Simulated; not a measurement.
**Choice of functional: Cs**

```
Cs
1.0
    -3.02250    3.02250    3.02250
     3.02250   -3.02250    3.02250
     3.02250    3.02250   -3.02250
Cs
1
Cartesian
  0.0000 0.0000 0.0000
```

The structure is an experimental refinement, used without relaxation.

No spin–orbit coupling, which matters for the heavy atoms here.

One fixed cell is solved with several functionals by LAPW (all electrons), scalar-relativistically. A positive pressure means that the functional wants a larger cell.

Sampling and basis: a Γ-centred 9×9×9 k mesh, Fermi–Dirac smearing of 0.05 eV, basis error target 1 meV/atom, no spin polarisation.

```json
{"setting": "PBE", "P (GPa)": "0.12", "lowest level at Γ above −25 eV, from the valence-band top or, without a gap, the Fermi level (eV)": "-23.84"}
{"setting": "LDA", "P (GPa)": "-0.28", "lowest level at Γ above −25 eV, from the valence-band top or, without a gap, the Fermi level (eV)": "-23.87"}
{"setting": "PBEsol", "P (GPa)": "-0.04", "lowest level at Γ above −25 eV, from the valence-band top or, without a gap, the Fermi level (eV)": "-23.83"}
{"setting": "r²SCAN", "P (GPa)": "0.25", "lowest level at Γ above −25 eV, from the valence-band top or, without a gap, the Fermi level (eV)": "-24.79"}
```

Timing: 4 timed runs behind this needed 2.4 to 5.8 s of wall time each, on one thread of Arm Neoverse V1 (where recorded). Launch command of the longest: `dft run input.yaml --threads 1 --pin off --max-ram 2048MiB --backend cpu --events-out ev --progress --plain --runs-dir out`. Some hosts were shared, and the program was a development build.
